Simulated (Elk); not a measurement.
**N K-edge absorption of PrN**

```
Pr N
1.0
     0.00000    2.57500    2.57500
     2.57500    0.00000    2.57500
     2.57500    2.57500    0.00000
Pr N
1 1
Direct
  0.00000 0.00000 0.00000
  0.50000 0.50000 0.50000
```

Atom numbers follow the list: Pr1, N2.

The cell comes from COD entry 1538278, which wasn't checked; take it as a given geometry.

Where the f shell is localised, expect the real compound to differ from this run without U.

Runs of this kind can end on a higher state of the open shell or of the magnetic order, so this needn't be the ground state of the method.

Spin–orbit coupling is left out, though it moves levels of the heavy atoms by tenths of an eV or more.

The calculation used DFT, PBE, all-electron APW+lo, Dirac cores, scalar-relativistic bands (Elk 11.2.3 with local patches).

Sampling and basis: a Γ-centred 10×10×10 k mesh, Fermi–Dirac smearing of 0.272 eV, R·Kmax = 8 on the mean sphere radius, lmax = 10, spin-polarised from start moments Pr1 up, ending with a cell moment of 1.78 μB; no run of a second program bears this one out, and levels, gaps and moments can depend on Elk's basis and start.

The N 1s shell is put among the bands by a local orbital, and Im ε is summed over dipole transitions between independent particles: no core hole and no many-body shifts, Lorentzian width 0.27 eV, then smoothed by a Gaussian of σ = 0.45 eV. The mean is that of the xx, yy and zz components. Energies count from the threshold (the core level to the lowest empty state), 376 eV on the Kohn–Sham scale; measured edges lie higher. Heights depend on the basis, and the smearing of the occupations adds weight just under the threshold. Peak positions grow less certain, by 1 to 2 eV, past some 12 eV over an onset, and fine ripples come from the finite k mesh.

Task: Where do the distinct peaks (prominence of 5 units or more within the range shown) of the orientation-averaged spectrum lie (height, with the largest as 100)?

Result: 5.0 eV (86), 9.1 eV (100), 12.1 eV (51).

Task: Tabulate the spectrum, scaled to 100 at the maximum of the mean.

Result: 
| E − threshold (eV) | mean |
| --- | --- |
| -1.4 | 3 |
| -0.6 | 6 |
| 0.2 | 17 |
| 1.0 | 32 |
| 1.8 | 43 |
| 2.6 | 51 |
| 3.4 | 62 |
| 4.2 | 77 |
| 5.0 | 86 |
| 5.8 | 76 |
| 6.6 | 66 |
| 7.4 | 63 |
| 8.2 | 72 |
| 9.0 | 98 |
| 9.8 | 84 |
| 10.6 | 48 |
| 11.3 | 44 |
| 12.1 | 51 |
| 12.9 | 40 |
| 13.7 | 27 |
| 14.5 | 25 |
| 15.3 | 27 |
| 16.1 | 23 |
| 16.9 | 13 |
| 17.7 | 10 |

Timing: the Elk run behind this (2 atoms in its input) needed 4.9 min (wall time) on one thread (processor not recorded).
